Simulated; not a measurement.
A 7-atom cell of CdIn2Se4 (I-4) from a materials database at its r2SCAN geometry, run in a PAW code at 3 levels of theory. Spin-unpolarised throughout; all numbers are computed.

The LDA input:
```yaml
crystal:
  lattice:
    - [-2.9706471783, 2.9706471783, 5.829297481]
    - [2.9706471783, -2.9706471783, 5.829297481]
    - [2.9706471783, 2.9706471783, -5.829297481]
  atoms:
    - { symbol: Cd, position: [0.0, 0.0, 0.0] }
    - { symbol: In, position: [0.5, 0.5, 0.0] }
    - { symbol: In, position: [0.25, 0.75, 0.5] }
    - { symbol: Se, position: [0.8643663427, 0.3731610049, 0.9655944372] }
    - { symbol: Se, position: [0.6268389951, 0.5924334323, 0.4912053378] }
    - { symbol: Se, position: [0.1012280945, 0.1356336573, 0.5087946622] }
    - { symbol: Se, position: [0.4075665677, 0.8987719055, 0.0344055628] }
kpoints:
  mp_grid: { grid: [6, 6, 6] }
  band_path:
    path:
      - [0.0, 0.0, 0.0]
      - [0.0, 0.0, 0.5]
      - [0.25, 0.25, 0.25]
      - [0.0, 0.5, 0.0]
      - [0.5, 0.5, -0.5]
      - [0.3149246652, 0.6850753348, -0.3149246652]
      - [-0.3149246652, 0.3149246652, 0.3149246652]
      - [-0.1298493305, 0.1298493305, 0.5]
      - [0.5, 0.5, -0.1298493305]
    npoints: 1
hamiltonian:
  xc: lda
scf:
  occupations: { method: fixed }
  n_extra_bands: 5
output:
  forces: true
  stress: true
  eigenvalues: true
```

Main results, then, where recorded, the levels near the gap in eV from the Fermi energy (columns number the bands from 0), one row a point of the path (Γ, X, P, N, M, S, S₀, R, G):
```
Crystal: 7 atoms, lattice volume = 205.768 Å³
Symmetry: 4 space group operations
Space group: I-4 (ITA 82)
```
```
Basis set: ecut = 420 eV, 3975 PW (Γ)
k-points: 36 of 216 (time reversal used)
SCF converged after 8 iterations
Free energy (F): -40568.791133 eV
Fermi energy:    6.018311 eV
--- Forces (eV/Å), atoms counted from 1 ---
  atom   1  Cd      0.00000      0.00000      0.00000
  atom   2  In      0.00000      0.00000      0.00000
  atom   3  In      0.00000      0.00000      0.00000
  atom   4  Se    -0.02936      0.07591    -0.05796
  atom   5  Se      0.07591      0.02936      0.05796
  atom   6  Se    -0.07591    -0.02936      0.05796
  atom   7  Se      0.02936    -0.07591    -0.05796
--- Stress (GPa, compression-positive) ---
       -2.537933       0.000000       0.000000
        0.000000      -2.537933       0.000000
        0.000000       0.000000      -2.521137
  P = ⅓ Tr σ = -2.5323 GPa (-25.323 kbar)
```
```tsv
band_51	band_52	band_53	band_54	band_55	band_56	band_57
-1.638	-0.088	0.000	0.000	0.805	2.817	2.911
-0.803	-0.566	-0.481	-0.415	1.841	2.069	3.412
-0.828	-0.772	-0.566	-0.496	2.262	2.376	2.871
-1.423	-1.094	-0.855	-0.426	2.830	3.224	3.752
-1.158	-1.158	-0.782	-0.782	2.387	2.562	2.818
-1.341	-1.187	-0.654	-0.446	2.747	3.075	3.314
-1.341	-1.187	-0.654	-0.446	2.747	3.075	3.314
-0.889	-0.713	-0.589	-0.491	2.088	2.321	3.649
-0.889	-0.713	-0.589	-0.491	2.088	2.321	3.649
```

The LDA gap is direct at Γ: 0.81 eV.

Problem. In the first input these blocks are replaced (the band path and keys that only write files left aside):
```yaml
hamiltonian:
  xc: r2scan
```
What comes out?

Solution.
```
Basis set: ecut = 500 eV, 5229 PW (Γ)
k-points: 36 of 216 (time reversal used)
SCF converged after 7 iterations
Free energy (F): -41409.500158 eV
Fermi energy:    6.026318 eV
--- Forces (eV/Å), atoms counted from 1 ---
  atom   1  Cd      0.00000      0.00000      0.00000
  atom   2  In      0.00000      0.00000      0.00000
  atom   3  In      0.00000      0.00000      0.00000
  atom   4  Se    -0.00052      0.00014    -0.00025
  atom   5  Se      0.00014      0.00052      0.00025
  atom   6  Se    -0.00014    -0.00052      0.00025
  atom   7  Se      0.00052    -0.00014    -0.00025
--- Stress (GPa, compression-positive) ---
       -0.003187       0.000001       0.000000
       -0.000001      -0.003187       0.000000
        0.000000       0.000000      -0.005818
  P = ⅓ Tr σ = -0.0041 GPa (-0.041 kbar)
```
```tsv
band_51	band_52	band_53	band_54	band_55	band_56	band_57
-1.630	-0.071	0.000	0.000	1.455	3.345	3.414
-0.805	-0.556	-0.474	-0.386	2.461	2.641	4.056
-0.806	-0.772	-0.550	-0.478	2.802	2.938	3.540
-1.396	-1.076	-0.846	-0.410	3.365	3.782	4.364
-1.157	-1.157	-0.768	-0.768	2.913	3.086	3.336
-1.340	-1.178	-0.644	-0.433	3.281	3.642	3.878
-1.340	-1.178	-0.644	-0.433	3.281	3.642	3.878
-0.884	-0.673	-0.578	-0.485	2.695	2.882	4.274
-0.884	-0.673	-0.578	-0.485	2.695	2.882	4.274
```
r2SCAN gives a direct gap of 1.46 eV at Γ. The mean stress is close to zero (0.00 GPa).

HSE06. Against the first input these blocks differ (the band path and keys that only write files left aside):
```yaml
kpoints:
  mp_grid: { grid: [4, 4, 4] }
hamiltonian:
  xc: hse06
```

```
Basis set: ecut = 420 eV, 3975 PW (Γ)
k-points: 14 of 64 (time reversal used)
Exchange kernel: α = 0.2500, screened, ω = 0.2079 Å⁻¹, Wigner–Seitz truncation, v(0) = 1046.8037 eV·Å³, q-mesh 4×4×4
hybrid outer 1: dexx = +3.433e-2 eV, tail = 2.21e-4 eV
hybrid outer 2: dexx = +1.989e-6 eV, tail = 9.15e-8 eV, Δε = 3.15e-3 eV, ΔF = 3.80e-3 eV/Å
hybrid outer 3: dexx = +1.022e-9 eV, tail = 7.16e-10 eV, Δε = 1.42e-4 eV, ΔF = 1.62e-4 eV/Å
hybrid SCF converged: 3 outer / 15 inner (+3 warm-up)
Free energy (F): -41348.470383 eV
Fermi energy:    5.762162 eV
--- Forces (eV/Å), atoms counted from 1 ---
  atom   1  Cd      0.00000      0.00000      0.00000
  atom   2  In      0.00000      0.00000      0.00000
  atom   3  In      0.00000      0.00000      0.00000
  atom   4  Se      0.06604      0.02244    -0.01899
  atom   5  Se      0.02244    -0.06604      0.01899
  atom   6  Se    -0.02244      0.06604      0.01899
  atom   7  Se    -0.06604    -0.02244    -0.01899
--- Stress (GPa, compression-positive) ---
       -0.000966       0.000000       0.000000
        0.000000      -0.000966       0.000000
        0.000000       0.000000       0.004773
  P = ⅓ Tr σ = 0.0009 GPa (0.009 kbar)
```
```tsv
band_51	band_52	band_53	band_54	band_55	band_56	band_57
-1.744	-0.081	0.000	0.000	1.869	3.851	3.886
-0.852	-0.607	-0.526	-0.445	2.934	3.136	4.608
-0.873	-0.821	-0.601	-0.535	3.312	3.444	4.037
-1.483	-1.170	-0.891	-0.469	3.932	4.360	4.874
-1.212	-1.212	-0.852	-0.852	3.444	3.612	3.768
-1.416	-1.279	-0.692	-0.486	3.835	4.209	4.334
-1.416	-1.279	-0.692	-0.486	3.835	4.209	4.334
-0.931	-0.732	-0.634	-0.546	3.180	3.391	4.860
-0.931	-0.732	-0.634	-0.546	3.180	3.391	4.860
```

The HSE06 gap is direct at Γ: 1.87 eV. The mean stress, 0.0 GPa, is small, and the program warns that its thresholds are loose for a hybrid's stress.

Small level splittings and stresses of the hybrids carry the error of their coarser meshes.

Totals of different functionals can't be compared.

Spin-orbit coupling is left out, which matters wherever the heavy atoms make up the band edges.

Run times: 6 timed runs behind this (inputs of 7 atoms) needed 27 s to 3.7 min of wall time each (median 69 s), on 2 threads of AMD EPYC 7R13 (Zen 3), plus one NVIDIA H100 GPU for one of the runs. For example: LDA single point, 27 s on 2 threads; r2SCAN single point, 35 s on 2 threads; r2SCAN relaxation, 2.7 min on 2 threads; HSE06 single point, 3.7 min on one NVIDIA H100 GPU, with 2 threads. The times give a sense of scale, and aren't a controlled comparison. The hosts were shared, and the program was a development build.
